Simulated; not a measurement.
# CeCoGe₃

Method: PBE+U (U_eff = 5 eV on Ce 4f), scalar-relativistic; collinear spin; PAW, 420 eV, 8×8×8 k-mesh, Gaussian smearing of 0.05 eV. The datasets are the program's generated set soft_2.

```
Ce Co Ge
1.0
    -2.17590    2.17590    4.95525
     2.17590   -2.17590    4.95525
     2.17590    2.17590   -4.95525
Ce Co Ge
1 1 3
Direct
  0.33780 0.33780 0.00000
  0.00257 0.00257 0.00000
  0.77026 0.77026 0.00000
  0.59573 0.09573 0.50000
  0.09573 0.59573 0.50000
```

The chain of runs began from a cell as deposited in COD, expanded in volume.

Magnetic state: ferromagnetic, site spin moments Ce 0.99 μB.

The cell is relaxed to zero pressure at this level.

Path: Γ–X–P–N–Γ–M–S | S0–Γ | X–R | G–M, with Γ = (0.000, 0.000, 0.000), X = (0.000, 0.000, 0.500), P = (0.250, 0.250, 0.250), N = (0.000, 0.500, 0.000), M = (0.500, 0.500, -0.500), S = (0.298, 0.702, -0.298), S0 = (-0.298, 0.298, 0.298), R = (-0.096, 0.096, 0.500), G = (0.500, 0.500, -0.096) in reciprocal vectors of the calculation's cell.

Levels between -6 and 6 eV from the Fermi level at the path's named points:
```tsv
point	spin	below E_F (eV)	above E_F (eV)
Γ	up	-4.04 -4.04 -3.79 -2.75 -2.64 -1.61 -1.53 -1.06 -1.06	0.04 0.04 0.42 1.51 2.20 2.55 2.58 2.58 2.91 3.03 3.03 3.79 4.19 4.19 5.09 5.09 5.32
Γ	down	-4.03 -4.03 -3.78 -2.64 -1.62 -1.59 -1.07 -1.07	0.07 0.07 0.40 1.55 2.42 3.02 3.02 3.10 3.21 3.41 3.41 3.80 3.98 4.40 4.40 5.20 5.20 5.40
X	up	-5.36 -4.42 -2.90 -2.85 -2.70 -1.93 -1.83 -1.68 -1.09 -1.07	1.87 2.02 2.42 2.57 2.57 2.58 2.82 3.20 3.35 3.44 3.71 4.46 4.81 5.33 5.84
X	down	-5.30 -4.40 -2.87 -2.79 -1.96 -1.85 -1.70 -1.13 -1.12	1.81 2.14 2.75 3.04 3.05 3.10 3.11 3.46 3.48 3.60 3.68 4.04 4.69 5.04 5.42 5.84
P	up	-5.68 -3.92 -2.89 -2.89 -2.76 -1.93 -1.57 -1.42 -1.42 -1.11	1.07 2.13 2.13 2.56 2.57 2.57 2.82 3.22 3.22 3.44 3.73 4.55 5.84
P	down	-5.64 -3.91 -2.85 -2.85 -1.96 -1.60 -1.43 -1.43 -1.20	0.98 2.32 2.32 3.05 3.05 3.10 3.11 3.46 3.49 3.49 3.77 4.07 4.85 5.84
N	up	-4.37 -3.29 -2.81 -2.71 -2.60 -2.00 -1.71 -1.65 -1.14 -0.32	0.38 1.07 1.27 1.57 2.44 2.54 2.61 2.86 2.91 2.99 3.22 3.68 4.14 5.72
N	down	-4.35 -3.13 -2.82 -2.66 -2.02 -1.72 -1.63 -1.10 -0.32	0.22 1.09 1.37 1.58 2.86 2.99 3.14 3.15 3.19 3.26 3.49 3.85 3.97 4.38 5.75
M	up	-3.60 -3.60 -3.09 -2.79 -1.67 -1.67 -1.44 -1.42 -0.18	0.73 0.73 1.06 1.24 1.92 2.17 2.43 2.43 2.46 2.68 2.68 2.78 3.25 3.25 3.70 4.77 4.82 4.82
M	down	-3.59 -3.59 -3.09 -1.69 -1.69 -1.54 -1.44 -0.16	0.89 0.89 1.06 1.26 2.00 2.39 2.61 2.61 2.76 2.95 3.22 3.22 3.37 3.37 3.92 3.96 4.85 4.92 4.92
S and S0	up	-3.78 -3.24 -2.78 -2.71 -2.53 -2.26 -1.81 -1.80 -1.14 -0.25	0.66 1.30 1.82 1.92 2.28 2.42 2.52 2.65 2.76 2.92 3.01 3.22 3.87 5.10
S and S0	down	-3.77 -3.07 -2.80 -2.61 -2.25 -1.80 -1.79 -1.13 -0.26	0.58 1.34 1.86 1.97 2.51 2.57 2.78 3.11 3.16 3.24 3.33 3.46 4.03 4.19 5.27
R and G	up	-4.87 -4.48 -3.08 -2.83 -2.69 -1.96 -1.71 -1.68 -1.06 -0.96	1.58 1.89 2.29 2.47 2.55 2.56 2.80 3.04 3.25 3.34 3.77 4.27 5.08 5.25 5.87
R and G	down	-4.79 -4.46 -3.06 -2.78 -1.97 -1.72 -1.70 -1.14 -0.98	1.56 1.98 2.48 2.80 3.04 3.10 3.10 3.31 3.43 3.50 3.90 4.04 4.53 5.21 5.32 5.97
```

Q: By these bands, is it a metal or an insulator, and if it has a gap, where are the band edges on this path?

A: A metal: bands cross the Fermi level.

Open d and f shells can converge to several self-consistent states; this is the one that the run reached. For elements this heavy, spin–orbit coupling would shift levels and gaps; it isn't included here. Site moments are of spin, integrated over atomic spheres. Outside insulating oxides and halides a U of this size tends to overlocalise the f electrons and swell the cell by several per cent or more; the magnetism that it makes in a metal isn't a prediction either.

The state of the open shells isn't shown to be the lowest, and forces and pressures are less sure for it.

The run behind this (5 atoms in its input, 2 SCF iterations) took 93 s on 4 threads of Arm Neoverse V2, with a peak memory of 1.6 GiB. Command: `dft run input.yaml --threads 4 --pin off --max-ram 7168MiB --backend cpu --events-out ev --progress --plain --runs-dir out`. The host was shared, so the time is rough. The program was a development build.
